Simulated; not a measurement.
Sensitivity of the gradients in NaH with Ba replacing Na to the input

This input was run with an electronic-structure code:

```yaml
crystal:
  lattice:
    - [0.0, 7.1592649956, 7.1592649956]
    - [7.1592649956, 0.0, 7.1592649956]
    - [7.1592649956, 7.1592649956, 0.0]
  atoms:
    - { symbol: Ba, position: [0.0, 0.0, 0.0] }
    - { symbol: Na, position: [0.0, 0.0, 0.3333333333] }
    - { symbol: Na, position: [0.0, 0.0, 0.6666666667] }
    - { symbol: Na, position: [0.0, 0.3333333333, 0.0] }
    - { symbol: Na, position: [0.0, 0.3333333333, 0.3333333333] }
    - { symbol: Na, position: [0.0, 0.3333333333, 0.6666666667] }
    - { symbol: Na, position: [0.0, 0.6666666667, 0.0] }
    - { symbol: Na, position: [0.0, 0.6666666667, 0.3333333333] }
    - { symbol: Na, position: [0.0, 0.6666666667, 0.6666666667] }
    - { symbol: Na, position: [0.3333333333, 0.0, 0.0] }
    - { symbol: Na, position: [0.3333333333, 0.0, 0.3333333333] }
    - { symbol: Na, position: [0.3333333333, 0.0, 0.6666666667] }
    - { symbol: Na, position: [0.3333333333, 0.3333333333, 0.0] }
    - { symbol: Na, position: [0.3333333333, 0.3333333333, 0.3333333333] }
    - { symbol: Na, position: [0.3333333333, 0.3333333333, 0.6666666667] }
    - { symbol: Na, position: [0.3333333333, 0.6666666667, 0.0] }
    - { symbol: Na, position: [0.3333333333, 0.6666666667, 0.3333333333] }
    - { symbol: Na, position: [0.3333333333, 0.6666666667, 0.6666666667] }
    - { symbol: Na, position: [0.6666666667, 0.0, 0.0] }
    - { symbol: Na, position: [0.6666666667, 0.0, 0.3333333333] }
    - { symbol: Na, position: [0.6666666667, 0.0, 0.6666666667] }
    - { symbol: Na, position: [0.6666666667, 0.3333333333, 0.0] }
    - { symbol: Na, position: [0.6666666667, 0.3333333333, 0.3333333333] }
    - { symbol: Na, position: [0.6666666667, 0.3333333333, 0.6666666667] }
    - { symbol: Na, position: [0.6666666667, 0.6666666667, 0.0] }
    - { symbol: Na, position: [0.6666666667, 0.6666666667, 0.3333333333] }
    - { symbol: Na, position: [0.6666666667, 0.6666666667, 0.6666666667] }
    - { symbol: H, position: [0.1666666667, 0.1666666667, 0.1666666667] }
    - { symbol: H, position: [0.1666666667, 0.1666666667, 0.5] }
    - { symbol: H, position: [0.1666666667, 0.1666666667, 0.8333333333] }
    - { symbol: H, position: [0.1666666667, 0.5, 0.1666666667] }
    - { symbol: H, position: [0.1666666667, 0.5, 0.5] }
    - { symbol: H, position: [0.1666666667, 0.5, 0.8333333333] }
    - { symbol: H, position: [0.1666666667, 0.8333333333, 0.1666666667] }
    - { symbol: H, position: [0.1666666667, 0.8333333333, 0.5] }
    - { symbol: H, position: [0.1666666667, 0.8333333333, 0.8333333333] }
    - { symbol: H, position: [0.5, 0.1666666667, 0.1666666667] }
    - { symbol: H, position: [0.5, 0.1666666667, 0.5] }
    - { symbol: H, position: [0.5, 0.1666666667, 0.8333333333] }
    - { symbol: H, position: [0.5, 0.5, 0.1666666667] }
    - { symbol: H, position: [0.5, 0.5, 0.5] }
    - { symbol: H, position: [0.5, 0.5, 0.8333333333] }
    - { symbol: H, position: [0.5, 0.8333333333, 0.1666666667] }
    - { symbol: H, position: [0.5, 0.8333333333, 0.5] }
    - { symbol: H, position: [0.5, 0.8333333333, 0.8333333333] }
    - { symbol: H, position: [0.8333333333, 0.1666666667, 0.1666666667] }
    - { symbol: H, position: [0.8333333333, 0.1666666667, 0.5] }
    - { symbol: H, position: [0.8333333333, 0.1666666667, 0.8333333333] }
    - { symbol: H, position: [0.8333333333, 0.5, 0.1666666667] }
    - { symbol: H, position: [0.8333333333, 0.5, 0.5] }
    - { symbol: H, position: [0.8333333333, 0.5, 0.8333333333] }
    - { symbol: H, position: [0.8333333333, 0.8333333333, 0.1666666667] }
    - { symbol: H, position: [0.8333333333, 0.8333333333, 0.5] }
    - { symbol: H, position: [0.8333333333, 0.8333333333, 0.8333333333] }
total_charge: 1
kpoints:
  mp_grid: { grid: [3, 3, 3] }
scf:
  occupations: { method: fermi_dirac, width: 0.01 }
  n_extra_bands: 4
hamiltonian:
  xc: pbe
  pseudopotentials: { kind: paw }
output:
  forces: true
  stress: true
  populations: true
  efg:
    quadrupole_moments_barn: { Ba: 0.236, Na: 0.104, H: 0.00285783 }
    contact_densities: true
basis:
  ecutwfc: "700 eV"
```

```sh
dft run input.yaml --threads 1 --pin off --max-ram 3072MiB --backend cpu --events-out ev --progress --plain --runs-dir out
```

It converged. Of its output the block on the nuclei alone is shown, without the SCF iterations, energies, forces and stress (one atom of each set):

```
--- PAW observables at the nuclei: V_zz in 10²¹ V/m², potentials from the cell's mean, atoms counted from 1 ---
  atom   1  Ba V_zz =    -0.000000   η = 0.0000   by run symmetry: forbidden   C_q = -0.0000 MHz
            electrostatic potential = -9615.776100 V   contact ρ = 2065485.678082 e/Å³
  atom   2  Na V_zz =    +0.397799   η = 0.3166   by run symmetry: allowed   C_q = +1.0003 MHz
            electrostatic potential = -974.096989 V   contact ρ = 5905.099344 e/Å³
  atom   5  Na V_zz =    +0.007671   η = 0.0000   by run symmetry: allowed   C_q = +0.0193 MHz
            electrostatic potential = -974.396906 V   contact ρ = 5904.970223 e/Å³
  atom  15  Na V_zz =    +0.126430   η = 0.0000   by run symmetry: allowed   C_q = +0.3179 MHz
            electrostatic potential = -974.453972 V   contact ρ = 5904.974109 e/Å³
  atom  28  H  V_zz =    -0.000330   η = 0.0000   by run symmetry: allowed   C_q = -0.0000 MHz
            electrostatic potential = -38.633469 V   contact ρ = 2.704876 e/Å³
  atom  30  H  V_zz =    +0.164456   η = 0.0000   by run symmetry: allowed   C_q = +0.0114 MHz
            electrostatic potential = -38.567928 V   contact ρ = 2.842428 e/Å³
  atom  32  H  V_zz =    +0.002233   η = 0.2820   by run symmetry: allowed   C_q = +0.0002 MHz
            electrostatic potential = -38.920186 V   contact ρ = 2.713433 e/Å³
  atom  41  H  V_zz =    +0.000000   η = 0.0000   by run symmetry: forbidden   C_q = +0.0000 MHz
            electrostatic potential = -39.070177 V   contact ρ = 2.713575 e/Å³
```

**Question.** Can these gradients be trusted, and how do they compare with a run on standard settings?

**Answer.** They agree with the standard run. Against the standard input the change is `basis.ecutwfc`: not typed → 700 eV; `scf.n_extra_bands`: not typed → 4. A site carries the number of its first atom; V_zz in 10²¹ V/m².

```csv
site,atom,V_zz standard,η standard,V_zz here,η here
Ba,1,0.00,–,0.00,–
Na2,2,0.40,0.32,0.40,0.32
Na15,15,0.13,0.00,0.13,0.00
H30,30,0.16,0.00,0.16,0.00
```

All printed values agree. Other sites with |V_zz| of 0.02 or less aren't listed. SCF iterations: 7 and 8.

On the reference run: The defect repeats with the cell of 54 atoms, so it feels its images: sites between two images don't show the values beside a lone defect, and zeros or small values of η there can come from the images' arrangement. A uniform background compensates the cell's charge. Without spin–orbit coupling (the program notes it for Ba) the gradients can shift by some per cent, and by up to a factor of two, as the program warns. The neighbours have not yet relaxed around the defect (largest force 0.59 eV/Å), so a real crystal will differ.

Of two timed runs behind this (inputs of 54 atoms), the shorter took 77 s of wall time and the longer 2 min, on one thread of Arm Neoverse V2. The hosts were shared with other jobs. The program was a development build.
